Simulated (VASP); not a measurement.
# InP (P6_3mc) in VASP: a series of runs, part 2 of 2

VASP 6.6.1. The steps go on from the part before.

## (4) Relaxation of cell and atoms, PBEsol

Input file INCAR:

```
PREC     = Accurate       # precision mode
ENCUT    = 600            # plane-wave cutoff, eV
EDIFF    = 1E-7           # SCF threshold, eV
ISMEAR   = 0              # smearing method
SIGMA    = 0.02           # smearing width, eV
LREAL    = F              # projectors in reciprocal space
LASPH    = T              # aspherical terms in the spheres
NELM     = 100            # most SCF steps
ALGO     = Normal         # electronic algorithm
ISIF     = 3              # what is computed and relaxed
LWAVE    = F              # write WAVECAR
LCHARG   = F              # write CHGCAR
GGA      = PS             # functional
IBRION   = 2              # ionic algorithm
NSW      = 90             # ionic steps
EDIFFG   = -0.005         # ionic threshold
```

Input file KPOINTS:

```
regular mesh
0
Gamma
  6 6 2
```

Input file POSCAR:

```
InP
1.0
    4.1681106500      0.0000000000      0.0000000000
   -2.0840553300      3.6096897100      0.0000000000
    0.0000000000      0.0000000000      6.8399900700
In P
2 2
Direct
    0.6666666700      0.3333333300      0.5001962500
    0.3333333300      0.6666666700      0.0001962500
    0.6666666700      0.3333333300      0.8748047500
    0.3333333300      0.6666666700      0.3748047500
```

Potentials or basis: VASP PAW PBE potentials, release 64 (In_d, P).

Command:

```console
$ cat potpaw_PBE.64/In_d/POTCAR potpaw_PBE.64/P/POTCAR > POTCAR
$ mpirun -np 1 vasp_std > vasp.out
```

OUTCAR:

```text
PREC = Accurate
   ENCUT = 600
   EDIFF = 1E-7
   ISMEAR = 0
   LREAL = F
   LASPH = T
   NELM = 100
   ISIF = 3
   GGA = PS
   IBRION = 2
   NSW = 90
   EDIFFG = -0.005

 ion  position               nearest neighbor table
   1  0.667  0.333  0.500-   4 2.55   4 2.55   4 2.55   3 2.56
   2  0.333  0.667  0.000-   3 2.55   3 2.55   3 2.55   4 2.56
   3  0.667  0.333  0.875-   2 2.55   2 2.55   2 2.55   1 2.56
   4  0.333  0.667  0.375-   1 2.55   1 2.55   1 2.55   2 2.56

  LATTYP: Found a hexagonal cell.
 ALAT       =     4.1681106500
 C/A-ratio  =     1.6410289084

  Lattice vectors:

 A1 = (   4.1681106500,   0.0000000000,   0.0000000000)
[... 180 lines left out ...]
  Direction    XX          YY          ZZ          XY          YZ          ZX
  --------------------------------------------------------------------------------------
  -------------------------------------------------------------------------------------
  Total       -0.5644276     -0.5644276     -0.6457712      0.0000000      0.0000000      0.0000000
  in kB       -8.7872754     -8.7872754    -10.0536716      0.0000000      0.0000000      0.0000000
  external PRESSURE =      -9.2094075 kB  Pullay stress =       0.0000000 kB
[... 63 lines left out ...]
--------------------------------------- Ionic step        3  -------------------------------------------

 number of electron      35.9999990 magnetization

 Free energy of the ion-electron system (eV)
  ---------------------------------------------------
  ext. energy  EPLUGINS =         0.00000000
  ---------------------------------------------------
  free energy    TOTEN  =       -18.29072127 eV

  energy without entropy =      -18.29072127  energy(sigma->0) =      -18.29072127

 E-fermi :   5.1963     XC(G=0):  -9.4372

 val. band max:        5.0508454136   @ k =   0.0000   0.0000   0.0000
 cond. band min:       5.6897232198   @ k =   0.0000   0.0000   0.0000
 fundamental gap:      0.6388778062
 Fermi energy:         5.1963477880

 k-point     1 :       0.0000    0.0000    0.0000
  band No.  band energies     occupation
      1      -9.2491      2.00000
      2      -9.1284      2.00000
      3      -9.1208      2.00000
      4      -9.1208      2.00000
      5      -9.0984      2.00000
      6      -9.0984      2.00000
[... 370 lines left out ...]
  FREE ENERGIE OF THE ION-ELECTRON SYSTEM (eV)
  ---------------------------------------------------
  free  energy   TOTEN  =       -18.2907212691 eV

  energy  without entropy=      -18.2907212691  energy(sigma->0) =      -18.29072127

 reached required accuracy - stopping structural energy minimisation
```

CONTCAR:

```text
InP
   1.00000000000000
     4.1493211750713161    0.0000000000260264    0.0000000000000000
    -2.0746605924905785    3.5934175473571850    0.0000000000000000
     0.0000000000000000    0.0000000000000000    6.8047122831419919
  In              P
     2     2
Direct
     0.6666666699999979    0.3333333300000021    0.5002007657597237
     0.3333333300000021    0.6666666699999979    0.0002007657597237
     0.6666666699999979    0.3333333300000021    0.8748002342402809
     0.3333333300000021    0.6666666699999979    0.3748002342402809

  0.00000000E+00  0.00000000E+00  0.00000000E+00
  0.00000000E+00  0.00000000E+00  0.00000000E+00
  0.00000000E+00  0.00000000E+00  0.00000000E+00
  0.00000000E+00  0.00000000E+00  0.00000000E+00
```

Run time: 52 s. Hardware: 1 thread of Intel Xeon 6975P-C (Granite Rapids), shared host; peak memory 0.27 GiB.

What came out:

| Quantity | Value |
| --- | --- |
| Free energy | -18.2907 eV |
| Relaxed volume | 25.36 Å³/atom |
| Relaxed cell | a = 4.149 Å, b = 4.149 Å, c = 6.805 Å, α = 90.00°, β = 90.00°, γ = 120.00° |
| Space group after relaxing (to 0.05 Å) | P6_3mc (No. 186) |
| Energy gained by relaxing | 1.1 meV/atom |
| Ionic steps | 3 |
| Pressure after relaxing | 0.0 GPa |
| Band gap on the k mesh | 0.64 eV, direct |

Forces on the atoms (eV/Å):
```
In   0.000  0.000 -0.003
In   0.000  0.000 -0.003
P    0.000  0.000  0.003
P    0.000  0.000  0.003
```

Step by step:
| step | energy change (eV) | largest force (eV/Å) | pressure (GPa) | volume (Å³) |
| --- | --- | --- | --- | --- |
| 1 | 0.0000 | 0.0010 | -0.92 | 102.91 |
| 2 | -0.0031 | 0.0053 | 0.50 | 100.72 |
| 3 | -0.0042 | 0.0029 | 0.01 | 101.46 |

Final structure:
```
In P
1.0
     4.14932    0.00000    0.00000
    -2.07466    3.59342    0.00000
     0.00000    0.00000    6.80471
In P
2 2
Direct
  0.66667 0.33333 0.50020
  0.33333 0.66667 0.00020
  0.66667 0.33333 0.87480
  0.33333 0.66667 0.37480
```

Levels at points of the mesh, in eV from the valence-band top:
| k point | band 16 | band 17 | band 18 | band 19 | band 20 | band 21 |
| --- | --- | --- | --- | --- | --- | --- |
| (0.00, 0.00, 0.00) | -0.11 | 0.00 | 0.00 | 0.64 | 1.12 | 3.88 |
| (0.50, 0.00, 0.00) | -2.36 | -2.00 | -1.01 | 1.74 | 2.46 | 3.58 |
| (0.00, 0.00, 0.50) | -0.57 | -0.57 | -0.57 | 1.70 | 1.70 | 4.48 |
| (0.50, 0.00, 0.50) | -1.83 | -1.78 | -1.78 | 1.67 | 1.67 | 3.21 |

Caveat: the k mesh is coarse (spacing up to 0.46 Å⁻¹), so the values aren't converged; the PAW data sets were made with another functional, which shifts forces and pressure a little; spin-orbit coupling is left out, which moves the levels of the heavy elements. Expect the measured gap to be larger: semilocal functionals such as PBEsol lack the derivative discontinuity.

## (5) Overview

| level | k mesh | cutoff (eV) | mesh quality | gap on the mesh (eV) | pressure (GPa) | relaxed volume (Å³/atom) |
| --- | --- | --- | --- | --- | --- | --- |
| PBE+D3(BJ) | 12 × 12 × 6 | 600 | not flagged | 0.68 | 0.0 | 25.58 |
| PBEsol | 12 × 12 × 6 | 300 | not flagged | 0.66 | 0.0 | 25.25 |
| PBEsol | 6 × 6 × 2 | 600 | coarse | 0.64 | 0.0 | 25.36 |

Alike in all rows: task relaxation of cell and atoms; potentials or basis VASP PAW PBE potentials, release 64 (In_d, P); no spin polarisation; cell relaxed; smearing gaussian 0.02 eV.

Caveats: some runs use coarse meshes; spin-orbit coupling is left out, which moves the levels of the heavy elements; the PAW data sets were made with another functional, which shifts forces and pressure a little (some runs); the cutoff is under 1.25 times the usual one of these potentials, so pressure, stress and relaxed cells hold a basis-set (Pulay) error (some runs).

Total energies depend on the potentials used, so only differences within one code and one set of settings carry meaning.
